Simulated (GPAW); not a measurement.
MnPt2: single point with PBE

Crystal: MnPt2.

```
Pt Mn
1.0
     2.85840    0.00000    0.00000
    -1.42920    2.47545    0.00000
     0.00000    0.00000    6.53250
Pt Mn
2 1
Direct
  0.66851 0.34989 0.31522
  0.34493 0.66798 0.68071
  0.96916 0.97238 0.99415
```

The cell comes from a database or a generator and needn't be the stable form of this composition.

The cell isn't the ideal one: atoms moved at random, drawn with an rms of 0.05 Å.

- Program: GPAW 26.7.0
- Task: single point
- Functional: PBE
- Potentials or basis: GPAW PAW data sets (gpaw-data 1.2.1)
- Cutoff: 600 eV
- Basis: pw
- k mesh: 11 × 11 × 4
- Occupations: fermi-dirac, width 0.05 eV
- Spin: collinear spin, ferromagnetic start
- Starting moments: [0.0, 0.0, 4.0] μB

| Item | Value |
| --- | --- |
| Pressure | -0.1 GPa |
| Largest force | 0.445 eV/Å |
| Band gap on the k mesh | none (metal or under the smearing width) |
| Net moment | 4.52 μB per cell |
| Site moments | Pt +0.31, +0.32; Mn +3.66 μB |

Forces in eV/Å, atoms in the order of the input:
```
Pt  -0.006 -0.169 -0.150
Pt  -0.159 -0.089 -0.174
Mn   0.164  0.258  0.323
```

Stress tensor (GPa, compression positive):
```
-1.14  0.22  0.38
 0.22 -1.11 -0.05
 0.38 -0.05  1.89
```

Levels at points of the mesh, in eV from the Fermi level:
Spin up:
```csv
k point,band 23,band 24,band 25,band 26,band 27,band 28,band 29,band 30
"(0.00, 0.00, 0.00)",-1.64,-1.59,-1.10,-1.02,-0.85,-0.73,10.19,11.14
"(0.00, 0.00, 0.50)",-1.85,-1.67,-1.55,-0.15,-0.14,0.24,6.14,14.57
```
Spin down:
```csv
k point,band 18,band 19,band 20,band 21,band 22,band 23,band 24,band 25,band 26,band 27
"(0.00, 0.00, 0.00)",-2.71,-2.41,-1.92,-1.82,-0.99,-0.87,0.74,1.34,1.35,2.24
"(0.00, 0.00, 0.50)",-3.01,-1.68,-1.56,-1.42,-1.33,0.27,0.50,1.38,1.43,2.38
```

Wall time 3.9 min on 4 MPI ranks on Arm Neoverse V2, on a shared host, peak memory 0.33 GiB a rank.

The run has no spin-orbit coupling, so splittings on Pt are missing.
